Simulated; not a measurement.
**How far is PAW off for NaBi?**

```
CELL_PARAMETERS angstrom
3.40520 0.00000 0.00000
0.00000 3.40520 0.00000
0.00000 0.00000 4.86714
ATOMIC_POSITIONS crystal
Na 0.50000 0.50000 0.50000
Bi 0.00000 0.00000 0.00000
```

Atoms are numbered in the order listed.

The cell is the one relaxed in the Materials Project (mp-22924), not relaxed further here; entries there can be hypothetical.

Spin–orbit coupling is left out, though it moves levels of the heavy atoms by tenths of an eV or more.

Levels of theory: DFT, LDA, PAW with the program's default frozen-core files, scalar-relativistic; DFT, LDA, all-electron LAPW, scalar-relativistic.

For PAW: a Γ-centred 11×11×8 k mesh, Fermi–Dirac smearing of 0.05 eV, cutoff 420 eV, no spin polarisation; the PAW files were made with PBE, and the program remakes their frozen cores for this functional. LAPW targets a basis error of 1 meV/atom. The runs share mesh, smearing and spin set-up. Plane-wave (PAW) pressures include the program's estimate of the Pulay term.

Stress and pressure are positive in compression.

Levels count from the Fermi level.

| quantity | PAW | LAPW |
| --- | --- | --- |
| pressure (GPa) | -1.80 | -1.80 |
| stress xx (GPa) | -1.85 | -1.84 |
| stress zz (GPa) | -1.70 | -1.70 |
| highest filled level at A (eV) | -0.091 | -0.094 |
| lowest empty level at A (eV) | 3.179 | 3.179 |
| highest filled level at Z (eV) | -4.113 | -4.114 |
| lowest empty level at Z (eV) | 3.169 | 3.170 |
| highest filled level at X (eV) | -0.213 | -0.216 |
| lowest empty level at X (eV) | 3.110 | 3.108 |

Of two timed runs behind this (inputs of 2 atoms), the shorter needed 7.5 s of wall time and the longer 24 s, on one thread (processor not recorded). The program was a development build.
